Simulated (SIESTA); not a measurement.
# Tl3Pb2 in SIESTA: convergence with EnergyShift

Aim: find how far EnergyShift must go before the results for Tl3Pb2 settle, at PBE. This setting moves, with any that are tied to it; all else stays.

All numbers are computed with SIESTA 5.4.2; they aren't measurements. Logs are shortened: lines on timing, memory, paths and dates and some standing lists are left out, and cuts for length are marked.

## Step 1: The slab as given

The cell holds a slab with vacuum, 5 atoms: a = 3.486 Å, b = 3.486 Å, c = 26.626 Å, α = 90.00°, β = 90.00°, γ = 120.00°.

## Step 2: With EnergyShift 0.05

run.py

```python
from ase import Atoms
from ase.calculators.siesta import Siesta
from ase.units import Ry, GPa

atoms = Atoms(
    ['Tl', 'Pb', 'Tl', 'Pb', 'Tl'],
    cell=[
        [3.4863518009, 0.0, 0.0],
        [-1.7431759004, 3.019269226, 0.0],
        [0.0, 0.0, 26.6264373032],
    ],
    scaled_positions=[
        [0.3333333333, 0.6666666667, 0.2816749351],
        [0.6666666667, 0.3333333333, 0.3908374676],
        [0.0, 0.0, 0.5],
        [0.3333333333, 0.6666666667, 0.6091625324],
        [0.6666666666, 0.3333333333, 0.7183250649],
    ],
    pbc=True,
)

fdf = {
    'SCFMustConverge': False,
    'OccupationFunction': 'FD',
    'ElectronicTemperature': '0.05 eV',
    'Slab.DipoleCorrection': 'vacuum',
    'MaxSCFIterations': '120',
    'SCF.Mixer.Method': 'Pulay',
    'SCF.Mixer.Weight': '0.25',
    'SCF.Mixer.History': '8',
    'SCF.DM.Tolerance': '5.0e-05',
    'SCF.H.Tolerance': '1.0e-03 eV',
    'WriteForces': 'true',
    'Charge.Mulliken': 'end',
    'PAO.Basis': ['Tl.1 4', 'n=6 0 2', '  4.753 0.000', 'n=6 1 2', '  6.471 0.000', 'n=5 2 2', '  3.215 0.000', 'n=6 2 1', '  6.471', 'Pb.2 4', 'n=6 0 2', '  4.493 0.000', 'n=6 1 2', '  5.949 0.000', 'n=5 2 2', '  3.033 0.000', 'n=6 2 1', '  5.949'],
}
calc = Siesta(
    label="Tl3Pb2",
    command="siesta < PREFIX.fdf > PREFIX.out",
    pseudo_path="pseudos",
    pseudo_qualifier="",
    xc=('GGA', 'PBE'),
    basis_set="DZP",
    mesh_cutoff=500 * Ry,
    energy_shift=0.05 * Ry,
    kpts=[7, 7, 1],
    spin="non-polarized",
    fdf_arguments=fdf,
)
atoms.calc = calc

print(f"energy = {atoms.get_potential_energy():.6f} eV")
free = atoms.get_potential_energy(force_consistent=True)
print(f"free energy = {free:.6f} eV")
print("forces (eV/A):")
print(atoms.get_forces(apply_constraint=False).round(6))
print("stress (GPa, Voigt order, tension positive):", (atoms.get_stress() / GPa).round(4))
```

Potentials or basis: PseudoDojo 0.4 standard (PBE files), DZP (energy shift 0.05 Ry; two zetas on semicore shells).

Started as:

```bash
$ python run.py
```

Wall time 37 s (1 thread of Arm Neoverse V2, shared host); peak memory 0.33 GiB.

Results (log left out):

```
Free energy            : -8776.2300 eV
Largest force          : 0.350 eV/Å
Band gap on the k mesh : none (metal or under the smearing width)
```

## Step 3: With EnergyShift 0.03

run.py: that of step 2 with these lines changed.

```diff
@@ -34,3 +34,3 @@
     'Charge.Mulliken': 'end',
-    'PAO.Basis': ['Tl.1 4', 'n=6 0 2', '  4.753 0.000', 'n=6 1 2', '  6.471 0.000', 'n=5 2 2', '  3.215 0.000', 'n=6 2 1', '  6.471', 'Pb.2 4', 'n=6 0 2', '  4.493 0.000', 'n=6 1 2', '  5.949 0.000', 'n=5 2 2', '  3.033 0.000', 'n=6 2 1', '  5.949'],
+    'PAO.Basis': ['Tl.1 4', 'n=6 0 2', '  5.098 0.000', 'n=6 1 2', '  7.109 0.000', 'n=5 2 2', '  3.442 0.000', 'n=6 2 1', '  7.109', 'Pb.2 4', 'n=6 0 2', '  4.801 0.000', 'n=6 1 2', '  6.471 0.000', 'n=5 2 2', '  3.234 0.000', 'n=6 2 1', '  6.471'],
 }
@@ -44,3 +44,3 @@
     mesh_cutoff=500 * Ry,
-    energy_shift=0.05 * Ry,
+    energy_shift=0.03 * Ry,
     kpts=[7, 7, 1],
```

Potentials or basis: PseudoDojo 0.4 standard (PBE files), DZP (energy shift 0.03 Ry; two zetas on semicore shells).

Started as:

```bash
$ python run.py
```

Wall time 46 s (1 thread of Arm Neoverse V2, shared host); peak memory 0.37 GiB.

It converged, with:

```
Free energy            : -8783.9617 eV
Largest force          : 0.500 eV/Å
Band gap on the k mesh : none (metal or under the smearing width)
```

## Step 4: With EnergyShift 0.02

run.py: that of step 3 with these lines changed.

```diff
@@ -34,3 +34,3 @@
     'Charge.Mulliken': 'end',
-    'PAO.Basis': ['Tl.1 4', 'n=6 0 2', '  5.098 0.000', 'n=6 1 2', '  7.109 0.000', 'n=5 2 2', '  3.442 0.000', 'n=6 2 1', '  7.109', 'Pb.2 4', 'n=6 0 2', '  4.801 0.000', 'n=6 1 2', '  6.471 0.000', 'n=5 2 2', '  3.234 0.000', 'n=6 2 1', '  6.471'],
+    'PAO.Basis': ['Tl.1 4', 'n=6 0 2', '  5.371 0.000', 'n=6 1 2', '  7.626 0.000', 'n=5 2 2', '  3.633 0.000', 'n=6 2 1', '  7.626', 'Pb.2 4', 'n=6 0 2', '  5.047 0.000', 'n=6 1 2', '  6.899 0.000', 'n=5 2 2', '  3.400 0.000', 'n=6 2 1', '  6.899'],
 }
@@ -44,3 +44,3 @@
     mesh_cutoff=500 * Ry,
-    energy_shift=0.03 * Ry,
+    energy_shift=0.02 * Ry,
     kpts=[7, 7, 1],
```

Potentials or basis: PseudoDojo 0.4 standard (PBE files), DZP (energy shift 0.02 Ry; two zetas on semicore shells).

Started as:

```bash
$ python run.py
```

Wall time 55 s (1 thread of Arm Neoverse V2, shared host); peak memory 0.42 GiB.

Results (log left out):

```yaml
Free_energy: -8787.7572 eV
Largest_force: 0.219 eV/Å
Band_gap_on_the_k_mesh: none (metal or under the smearing width)
```

## Step 5: With EnergyShift 0.01

run.py: that of step 4 with these lines changed.

```diff
@@ -34,3 +34,3 @@
     'Charge.Mulliken': 'end',
-    'PAO.Basis': ['Tl.1 4', 'n=6 0 2', '  5.371 0.000', 'n=6 1 2', '  7.626 0.000', 'n=5 2 2', '  3.633 0.000', 'n=6 2 1', '  7.626', 'Pb.2 4', 'n=6 0 2', '  5.047 0.000', 'n=6 1 2', '  6.899 0.000', 'n=5 2 2', '  3.400 0.000', 'n=6 2 1', '  6.899'],
+    'PAO.Basis': ['Tl.1 4', 'n=6 0 2', '  5.831 0.000', 'n=6 1 2', '  8.514 0.000', 'n=5 2 2', '  3.944 0.000', 'n=6 2 1', '  8.514', 'Pb.2 4', 'n=6 0 2', '  5.458 0.000', 'n=6 1 2', '  7.641 0.000', 'n=5 2 2', '  3.677 0.000', 'n=6 2 1', '  7.641'],
 }
@@ -44,3 +44,3 @@
     mesh_cutoff=500 * Ry,
-    energy_shift=0.02 * Ry,
+    energy_shift=0.01 * Ry,
     kpts=[7, 7, 1],
```

Potentials or basis: PseudoDojo 0.4 standard (PBE files), DZP (energy shift 0.01 Ry; two zetas on semicore shells).

Started as:

```bash
$ python run.py
```

It took 91 s on 1 thread of Arm Neoverse V2, shared host; peak memory 0.49 GiB.

The run converged. Its results:

- Free energy: -8790.6710 eV
- Largest force: 0.127 eV/Å
- Band gap on the k mesh: none (metal or under the smearing width)

## Step 6: With EnergyShift 0.005

run.py: that of step 5 with these lines changed.

```diff
@@ -34,3 +34,3 @@
     'Charge.Mulliken': 'end',
-    'PAO.Basis': ['Tl.1 4', 'n=6 0 2', '  5.831 0.000', 'n=6 1 2', '  8.514 0.000', 'n=5 2 2', '  3.944 0.000', 'n=6 2 1', '  8.514', 'Pb.2 4', 'n=6 0 2', '  5.458 0.000', 'n=6 1 2', '  7.641 0.000', 'n=5 2 2', '  3.677 0.000', 'n=6 2 1', '  7.641'],
+    'PAO.Basis': ['Tl.1 4', 'n=6 0 2', '  6.292 0.000', 'n=6 1 2', '  9.410 0.000', 'n=5 2 2', '  4.265 0.000', 'n=6 2 1', '  9.410', 'Pb.2 4', 'n=6 0 2', '  5.866 0.000', 'n=6 1 2', '  8.378 0.000', 'n=5 2 2', '  3.952 0.000', 'n=6 2 1', '  8.378'],
 }
@@ -44,3 +44,3 @@
     mesh_cutoff=500 * Ry,
-    energy_shift=0.01 * Ry,
+    energy_shift=0.005 * Ry,
     kpts=[7, 7, 1],
```

Potentials or basis: PseudoDojo 0.4 standard (PBE files), DZP (energy shift 0.005 Ry; two zetas on semicore shells).

Started as:

```bash
$ python run.py
```

It took 2.1 min on 1 thread of Arm Neoverse V2, shared host; peak memory 0.59 GiB.

The run converged. Its results:

```yaml
Free_energy: -8792.1335 eV
Largest_force: 0.132 eV/Å
Band_gap_on_the_k_mesh: none (metal or under the smearing width)
```

## Step 7: With EnergyShift 0.003

run.py: that of step 6 with these lines changed.

```diff
@@ -34,3 +34,3 @@
     'Charge.Mulliken': 'end',
-    'PAO.Basis': ['Tl.1 4', 'n=6 0 2', '  6.292 0.000', 'n=6 1 2', '  9.410 0.000', 'n=5 2 2', '  4.265 0.000', 'n=6 2 1', '  9.410', 'Pb.2 4', 'n=6 0 2', '  5.866 0.000', 'n=6 1 2', '  8.378 0.000', 'n=5 2 2', '  3.952 0.000', 'n=6 2 1', '  8.378'],
+    'PAO.Basis': ['Tl.1 4', 'n=6 0 2', '  6.628 0.000', 'n=6 1 2', '  9.500 0.000', 'n=5 2 2', '  4.502 0.000', 'n=6 2 1', '  9.500', 'Pb.2 4', 'n=6 0 2', '  6.167 0.000', 'n=6 1 2', '  8.915 0.000', 'n=5 2 2', '  4.155 0.000', 'n=6 2 1', '  8.915'],
 }
@@ -44,3 +44,3 @@
     mesh_cutoff=500 * Ry,
-    energy_shift=0.005 * Ry,
+    energy_shift=0.003 * Ry,
     kpts=[7, 7, 1],
```

Potentials or basis: PseudoDojo 0.4 standard (PBE files), DZP (energy shift 0.003 Ry; two zetas on semicore shells).

Started as:

```bash
$ python run.py
```

It took 2.4 min on 1 thread of Arm Neoverse V2, shared host; peak memory 0.63 GiB.

Results (log left out):

* Free energy: -8792.8318 eV
* Largest force: 0.103 eV/Å
* Band gap on the k mesh: none (metal or under the smearing width)

## Step 8: With EnergyShift 0.002

run.py: that of step 7 with these lines changed.

```diff
@@ -34,3 +34,3 @@
     'Charge.Mulliken': 'end',
-    'PAO.Basis': ['Tl.1 4', 'n=6 0 2', '  6.628 0.000', 'n=6 1 2', '  9.500 0.000', 'n=5 2 2', '  4.502 0.000', 'n=6 2 1', '  9.500', 'Pb.2 4', 'n=6 0 2', '  6.167 0.000', 'n=6 1 2', '  8.915 0.000', 'n=5 2 2', '  4.155 0.000', 'n=6 2 1', '  8.915'],
+    'PAO.Basis': ['Tl.1 4', 'n=6 0 2', '  6.899 0.000', 'n=6 1 2', '  9.500 0.000', 'n=5 2 2', '  4.687 0.000', 'n=6 2 1', '  9.500', 'Pb.2 4', 'n=6 0 2', '  6.393 0.000', 'n=6 1 2', '  9.335 0.000', 'n=5 2 2', '  4.317 0.000', 'n=6 2 1', '  9.335'],
 }
@@ -44,3 +44,3 @@
     mesh_cutoff=500 * Ry,
-    energy_shift=0.003 * Ry,
+    energy_shift=0.002 * Ry,
     kpts=[7, 7, 1],
```

Potentials or basis: PseudoDojo 0.4 standard (PBE files), DZP (energy shift 0.002 Ry; two zetas on semicore shells).

Started as:

```bash
$ python run.py
```

Wall time 3.1 min (1 thread of Arm Neoverse V2, shared host); peak memory 0.65 GiB.

It converged, with:

```
Free energy            : -8793.1849 eV
Largest force          : 0.101 eV/Å
Band gap on the k mesh : none (metal or under the smearing width)
```

## Step 9: With EnergyShift 0.001

run.py: that of step 8 with these lines changed.

```diff
@@ -34,3 +34,3 @@
     'Charge.Mulliken': 'end',
-    'PAO.Basis': ['Tl.1 4', 'n=6 0 2', '  6.899 0.000', 'n=6 1 2', '  9.500 0.000', 'n=5 2 2', '  4.687 0.000', 'n=6 2 1', '  9.500', 'Pb.2 4', 'n=6 0 2', '  6.393 0.000', 'n=6 1 2', '  9.335 0.000', 'n=5 2 2', '  4.317 0.000', 'n=6 2 1', '  9.335'],
+    'PAO.Basis': ['Tl.1 4', 'n=6 0 2', '  7.341 0.000', 'n=6 1 2', '  9.500 0.000', 'n=5 2 2', '  5.017 0.000', 'n=6 2 1', '  9.500', 'Pb.2 4', 'n=6 0 2', '  6.803 0.000', 'n=6 1 2', '  9.500 0.000', 'n=5 2 2', '  4.594 0.000', 'n=6 2 1', '  9.500'],
 }
@@ -44,3 +44,3 @@
     mesh_cutoff=500 * Ry,
-    energy_shift=0.002 * Ry,
+    energy_shift=0.001 * Ry,
     kpts=[7, 7, 1],
```

Potentials or basis: PseudoDojo 0.4 standard (PBE files), DZP (energy shift 0.001 Ry; two zetas on semicore shells).

Started as:

```bash
$ python run.py
```

The program printed:

```text
Job completed
energy = -8793.522138 eV
free energy = -8793.538302 eV
forces (eV/A):
[[ 0.       -0.       -0.113145]
 [ 0.       -0.        0.059766]
 [-0.        0.        0.      ]
 [-0.        0.       -0.059767]
 [-0.        0.        0.113146]]
stress (GPa, Voigt order, tension positive): [-2.686e-01 -2.680e-01 -5.571e-01 -0.000e+00  0.000e+00  5.000e-04]
```

Tl3Pb2.fdf:

```text
SystemName	Tl3Pb2
SystemLabel	Tl3Pb2

Charge.Mulliken	end
ElectronicTemperature	0.05 eV
MaxSCFIterations	120
OccupationFunction	FD
%block PAO.Basis
Tl.1 4
n=6 0 2
  7.341 0.000
n=6 1 2
  9.500 0.000
n=5 2 2
  5.017 0.000
n=6 2 1
  9.500
Pb.2 4
n=6 0 2
  6.803 0.000
n=6 1 2
  9.500 0.000
n=5 2 2
  4.594 0.000
n=6 2 1
  9.500
%endblock PAO.Basis
SCF.DM.Tolerance	5.0e-05
SCF.H.Tolerance	1.0e-03 eV
SCF.Mixer.History	8
SCF.Mixer.Method	Pulay
SCF.Mixer.Weight	0.25
SCFMustConverge	False
Slab.DipoleCorrection	vacuum
WriteForces	true

Spin	non-polarized
XC.functional	GGA
XC.authors	PBE

MeshCutoff	6802.846506091811	eV
PAO.EnergyShift	0.013605693012183622	eV

NumberOfSpecies	2
NumberOfAtoms	5
%block ChemicalSpecieslabel
    1 81 Tl.1 Tl.1.psml
    2 82 Pb.2 Pb.2.psml
%endblock ChemicalSpecieslabel

%block PAO.BasisSizes
    Tl.1	DZP
    Pb.2	DZP
%endblock PAO.BasisSizes

LatticeConstant	1.0 Ang
%block LatticeVectors
    3.4863518009 0.0 0.0
    -1.7431759004 3.019269226 0.0
    0.0 0.0 26.6264373032
%endblock LatticeVectors
AtomicCoordinatesFormat	Ang
%block AtomicCoordinatesAndAtomicSpecies
    -1.4098424849164117e-10 2.012846150767309 7.499999999323079 1
    1.7431759006409844 1.006423075232691 10.40660932679286 2
    0.0 0.0 13.3132186516 1
    -1.4098424849164117e-10 2.012846150767309 16.21982797640714 2
    1.743175900292349 1.006423075232691 19.126437303876923 1
%endblock AtomicCoordinatesAndAtomicSpecies
%block DM.InitSpin
%endblock DM.InitSpin

#KPoint grid
%block kgrid_Monkhorst_Pack
     7       0       0  0.0
     0       7       0  0.0
     0       0       1  0.0
%endblock kgrid_Monkhorst_Pack
```

Tl3Pb2.out:

```text
Version         : 5.4.2

[... 6 lines left out ...]
 NOTE: Please see the manual for full details and compatibility measures.

reinit: Reading from standard input
reinit: Dumping input in INPUT_TMP.19590
************************** Dump of input data file ****************************
SystemName	Tl3Pb2
SystemLabel	Tl3Pb2
Charge.Mulliken	end
ElectronicTemperature	0.05 eV
MaxSCFIterations	120
OccupationFunction	FD
%block PAO.Basis
Tl.1 4
n=6 0 2
  7.341 0.000
n=6 1 2
  9.500 0.000
n=5 2 2
  5.017 0.000
n=6 2 1
  9.500
Pb.2 4
n=6 0 2
  6.803 0.000
n=6 1 2
  9.500 0.000
n=5 2 2
  4.594 0.000
n=6 2 1
  9.500
%endblock PAO.Basis
SCF.DM.Tolerance	5.0e-05
SCF.H.Tolerance	1.0e-03 eV
SCF.Mixer.History	8
SCF.Mixer.Method	Pulay
SCF.Mixer.Weight	0.25
SCFMustConverge	False
Slab.DipoleCorrection	vacuum
WriteForces	true
Spin	non-polarized
[... 784 lines left out ...]

Basis Enthalpy Calculation:
    Basis Pressure for species 1(Tl.1) :      0.2000000 GPa
    Basis Pressure for species 2(Pb.2) :      0.2000000 GPa

    Orbital volume contribution        =          10.066047 eV
    (Free)E + p_basis*V_orbitals       =       -8783.472255 eV
    (Free)Eharris+ p_basis*V_orbitals  =       -8783.472255 eV

mulliken: Atomic and Orbital Populations:

Species: Tl.1
Atom  Qatom  Qorb
               6s      6s      6py     6pz     6px     6py     6pz     6px
               5dxy    5dyz    5dz2    5dxz    5dx2-y2 5dxy    5dyz    5dz2
               5dxz    5dx2-y2 6dxy    6dyz    6dz2    6dxz    6dx2-y2
   1 12.865   2.108  -0.148   0.107   0.270   0.107   0.216   0.102   0.216
              1.979   1.972   1.974   1.972   1.979   0.016   0.021   0.022

              0.021   0.016  -0.028   0.006  -0.039   0.006  -0.028
   3 12.847   2.337  -0.313   0.087   0.146   0.087   0.231   0.193   0.231
              1.974   1.973   1.972   1.973   1.974   0.021   0.020   0.023

              0.020   0.021  -0.034   0.007  -0.071   0.007  -0.034
   5 12.865   2.108  -0.148   0.107   0.270   0.107   0.216   0.102   0.216
              1.979   1.972   1.974   1.972   1.979   0.016   0.021   0.022

              0.021   0.016  -0.028   0.006  -0.039   0.006  -0.028

Species: Pb.2
Atom  Qatom  Qorb
               6s      6s      6py     6pz     6px     6py     6pz     6px
               5dxy    5dyz    5dz2    5dxz    5dx2-y2 5dxy    5dyz    5dz2
               5dxz    5dx2-y2 6dxy    6dyz    6dz2    6dxz    6dx2-y2
   2 14.212   2.160  -0.157   0.414   0.533   0.414   0.197   0.135   0.197
              1.974   1.976   1.976   1.976   1.974   0.027   0.025   0.026

              0.025   0.027   0.060   0.057   0.078   0.057   0.060
   4 14.212   2.160  -0.157   0.414   0.533   0.414   0.197   0.135   0.197
              1.974   1.976   1.976   1.976   1.974   0.027   0.025   0.026

              0.025   0.027   0.060   0.057   0.078   0.057   0.060

mulliken: Qtot =       67.000

Mulliken Atomic Populations:
Atom #   charge [q] valence [e]  Species
     1     0.135044   12.864956  Tl.1
     2    -0.211693   14.211693  Pb.2
     3     0.153299   12.846701  Tl.1
     4    -0.211693   14.211693  Pb.2
     5     0.135044   12.864956  Tl.1
 Total    -0.000000

siesta: Electric dipole (a.u.)  =   -0.000000   -0.000000   -0.000000
siesta: Electric dipole (Debye) =   -0.000000   -0.000000   -0.000000

Job completed
```

It took 3.5 min on 1 thread of Arm Neoverse V2, shared host; peak memory 0.66 GiB.

Results:

- Free energy: -8793.5383 eV
- Largest force: 0.113 eV/Å
- Band gap on the k mesh: none (metal or under the smearing width)

## Step 10: Result

| EnergyShift | energy less the tightest run, at zero smearing (meV/atom) | largest force (eV/Å) | SCF cycles | CPU time (s) | peak memory (GiB) |
| --- | --- | --- | --- | --- | --- |
| 0.05 | 3461.94 | 0.350 | 13 | 37 | 0.33 |
| 0.03 | 1915.51 | 0.500 | 12 | 46 | 0.37 |
| 0.02 | 1156.32 | 0.219 | 11 | 55 | 0.42 |
| 0.01 | 573.46 | 0.127 | 13 | 91 | 0.49 |
| 0.005 | 280.95 | 0.132 | 11 | 120 | 0.59 |
| 0.003 | 141.31 | 0.103 | 11 | 140 | 0.63 |
| 0.002 | 70.68 | 0.101 | 14 | 180 | 0.65 |
| 0.001 | 0.00 | 0.113 | 15 | 210 | 0.66 |

Not settled before the last step: the energy (to 1 meV/atom), the largest force (to 0.005 eV/Å). The tightest run that finished is the yardstick and may itself not be fully converged.

Caveats: the basis of atomic orbitals isn't converged, which shifts pressures, moduli and gaps.
